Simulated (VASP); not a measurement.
Set up this calculation in VASP 6.6.1, as the native input.

```yaml
Task: single point
Functional: PBE
Potentials_or_basis: VASP PAW PBE potentials, release 64 (Sn_d_GW, P_GW)
Cutoff: 450 eV
k_mesh: 5 × 5 × 5
Occupations: gaussian, width 0.02 eV
Spin: no spin polarisation
Further_INCAR_settings: ALGO = Normal; EDIFF = 1e-06
```

The structure of SnP lies in POSCAR:

```
SnP
1.0
    0.0000000000      2.7793363473      2.7793363473
    2.7793363473      0.0000000000      2.7793363473
    2.7793363473      2.7793363473      0.0000000000
Sn P
1 1
Direct
    0.5000000000      0.5000000000      0.5000000000
    0.0000000000      0.0000000000      0.0000000000
```

The cell comes from a database or a generator and needn't be the stable form of this composition.

The input as run:

INCAR

```
SYSTEM = SnP
ALGO = Normal ; EDIFF = 1E-6
ENCUT = 450 ; GGA = PE
ISIF = 2 ; ISMEAR = 0
LASPH = .True. ; LCHARG = .False.
LREAL = .False. ; LWAVE = .False.
NELM = 60 ; PREC = Accurate
SIGMA = 0.02
```

KPOINTS

```
k-points
0
Gamma
  5 5 5
  0 0 0
```

Potentials or basis: VASP PAW PBE potentials, release 64 (Sn_d_GW, P_GW).

The run is started by

```console
$ cat potpaw_PBE.64/Sn_d_GW/POTCAR potpaw_PBE.64/P_GW/POTCAR > POTCAR
$ mpirun -np 1 vasp_std > vasp.out
```

It gave:

- Pressure: 0.8 GPa
- Band gap on the k mesh: none (metal or under the smearing width)

Caveat: the k mesh is coarse (spacing up to 0.39 Å⁻¹), so the values aren't converged.

It took 7.4 s on 1 thread of Intel(R) Xeon(R) Platinum 8488C (Sapphire Rapids) (shared host), peak memory 0.16 GiB.
